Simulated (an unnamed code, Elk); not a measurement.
## Spin–orbit splittings in Sr

```
Sr
1.0
     0.00000    3.03360    3.03360
     3.03360    0.00000    3.03360
     3.03360    3.03360    0.00000
Sr
1
Cartesian
  0.0000 0.0000 0.0000
```

The cell is the one relaxed in the Materials Project (mp-76), not relaxed further here; entries there can be hypothetical.

Methods: DFT, PBE, all-electron APW+lo, Dirac cores, scalar-relativistic bands (Elk 11.2.3 with local patches); DFT, PBE, all-electron APW+lo, Dirac cores, scalar-relativistic bands with second-variational spin-orbit coupling (Elk 11.2.3 with local patches).

The runs use a Γ-centred 8×8×8 k mesh, Fermi–Dirac smearing of 0.0272 eV, R·Kmax = 8 on the mean sphere radius, lmax = 10, no spin polarisation; local orbitals for empty d or f shells were added to the species files; the unnamed code's LAPW agrees with Elk's plain run of this crystal in finding no gap (where the two part, Elk's levels and gaps are left out).

Levels between -8 and 5 eV, each run counted from its own valence-band top where it has a gap, else its Fermi level. Scalar levels are listed once for both spins; with the coupling every spinor state is counted. Levels near the edges of the range can cross them.

Task: At Γ (0.000, 0.000, 0.000) the scalar-relativistic levels are -3.61, 2.35 (×3), 3.79 (×2). What are they with spin–orbit coupling?

Result: -3.61 (×2), 2.34 (×4), 2.37 (×2), 3.79 (×4).

Task: At K (0.375, 0.375, 0.750) the scalar-relativistic levels are -0.07, 0.25, 0.83, 3.40, 3.81, 4.63. What are they with spin–orbit coupling?

Result: -0.07 (×2), 0.25 (×2), 0.83 (×2), 3.40 (×2), 3.80 (×2), 4.63 (×2).

Wall time of the runs: unnamed code, 2.7 s on one thread (processor not recorded). Some hosts were shared, and the unnamed code was a development build.
